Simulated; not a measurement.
What is wrong with this input? (In2GaAs3)

Intended: In2GaAs3, PBEsol, plane waves and PAW. The input:

```yaml
crystal:
  lattice:
    - [-2.140184, 2.140184, 9.060064]
    - [2.140184, -2.140184, 9.060064]
    - [2.140184, 2.140184, -9.060064]
  atoms:
    - { symbol: In, position: [0.336756, 0.336756, 0.0] }
    - { symbol: In, position: [0.663244, 0.663244, 0.0] }
    - { symbol: Ga, position: [0.0, 0.0, 0.0] }
    - { symbol: As, position: [0.25, 0.75, 0.5] }
    - { symbol: As, position: [0.575475, 0.075475, 0.5] }
    - { symbol: As, position: [0.924525, 0.424525, 0.5] }
basis:
  ecutwfc: 420
kpoints:
  mp_grid: { grid: [12, 12, 12] }
hamiltonian:
  xc: pbesol
scf:
  occupations: { method: gaussian, width: 0.1 }
  max_iter: 2
output:
  forces: true
  stress: true
  eigenvalues: true
```

Command:

```bash
dft run input.yaml --threads 1 --pin off --max-ram 2560MiB --backend cpu --events-out ev --progress --plain --runs-dir out
```

From the log (HF is the Harris–Foulkes energy, dr2 the density residual in eV):

```text
basis.fft_grid_basis auto: the FFT boxes are laid along the combinations [[1, 0, 1], [0, 1, 1], [0, 0, 1]] of the cell's own vectors, 4.280, 4.280 and 9.552 Å long. The dense box has 30×30×64 points. Along the cell's own vectors, as sized, it would have 64×64×64, 4.55 times as many. Of the 8 symmetry operations that the crystal satisfies within crystal.symmetry.tolerance (time reversal apart …
Pseudopotential: In, paw, valence charge 13, recommended cutoff 420 eV (normal)
Pseudopotential: Ga, paw, valence charge 13, recommended cutoff 420 eV (normal)
Pseudopotential: As, paw, valence charge 15, recommended cutoff 420 eV (normal)
Crystal: 6 atoms, lattice volume = 165.994 Å³
Basis set: ecut = 420 eV, 3223 PW (Γ), FFT grids on a1+a3, a2+a3, a3, exchange–correlation on 60×60×128 points (8 copies of the dense FFT grid, shifted against one another)
Bands: 51, of which v1, the nominal top of the filled ones, is band 42 counted from 1 (41 counted from 0)
Symmetry: 8 space group operations
Space group: I-4m2 (ITA 119), of the structure as read, at distance tolerance 5.5e-5 Å
k-points: 163 of 1728 (time reversal used)
PAW frozen core: In, regenerated for the run's functional, and the local potential with it (the file was generated under x = pbe(κ = 0.804, μ = 0.2195), c = pbe(β = 0.0667))
PAW frozen core: Ga, regenerated for the run's functional, and the local potential with it (the file was generated under x = pbe(κ = 0.804, μ = 0.2195), c = pbe(β = 0.0667))
PAW frozen core: As, regenerated for the run's functional, and the local potential with it (the file was generated under x = pbe(κ = 0.804, μ = 0.2195), c = pbe(β = 0.0667))
Initial density: superposition of atomic densities, corrected by the library's trained network
SCF iter   1: HF=-29234.350201 eV  Δρ=4.27e-3  dr2=4.98e-2
SCF iter   2: HF=-29234.336722 eV  Δρ=1.78e-3  dr2=9.15e-3
Error: did not converge after 2 iterations: dr2 = 9.15e-3 (threshold 1.00e-7), under the density mixer `msr1`, which `scf.mixing.algorithm: auto` chose by the deck's other keys (type `scf.mixing.algorithm: msr1` to keep it); raise `scf.max_iter`, which need not help a stalled SCF …
```

Question: Which fault does the input hold?
A. A Hubbard U on a species that isn't in the cell
B. A cutoff far under the potentials' need
C. Too few SCF iterations allowed
D. No empty bands beside a smearing
E. A relaxation cut at too few steps

Answer: C. The limit came before the density residual met its threshold. The cure is a higher or no limit.

Fix:

```diff
 scf:
-  max_iter: 2
```

The mended run converges, with a pressure of -2.69 GPa, a largest force of 0.044 eV/Å.

The mended run took 5.7 min on 1 thread of Intel(R) Xeon(R) Processor @ 2.50GHz (Skylake/Cascade Lake), with other jobs on the host, peak memory 1.1 GiB.